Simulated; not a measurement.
## ScCu: computed properties

Method: DFT r2SCAN, scalar-relativistic, plane waves, PAW.

Settings: cutoff 500 eV, Γ-centred mesh 14×14×14 on the computed 2-atom cell, Gaussian smearing of 0.10 eV; no spin polarisation.

The structure is relaxed at this level of theory with its symmetry kept. Whether it is the stable form of this composition wasn't checked.

```
CELL_PARAMETERS angstrom
3.23702 0.00000 0.00000
0.00000 3.23702 0.00000
0.00000 0.00000 3.23702
ATOMIC_POSITIONS crystal
Sc 0.50000 0.50000 0.50000
Cu 0.00000 0.00000 0.00000
```

| Property | Result |
| --- | --- |
| Space group | Pm-3m (No. 221) |
| Volume per atom | 16.96 Å³ |
| Generalised Kohn–Sham band gap | none (metal) |
| Density of states at the Fermi level | 1.20 states/eV per cell |
| Löwdin character within 0.5 eV of the Fermi level | Sc 3d 63 %, Cu 3d 8 %, unprojected 21 % |
| Bulk modulus | 96 GPa |
| Its pressure derivative | 4.1 |
| Bader charges (e) | Sc (1 in the cell) 1.49, Cu (1 in the cell) -1.49 |

Timing: 9 of the runs behind this (inputs of 2 atoms) took 9.7 to 41 s of wall time each (median 13 s), on one thread of Arm Neoverse V1 or Arm Neoverse V2. The hosts were shared, and the program was a development build.
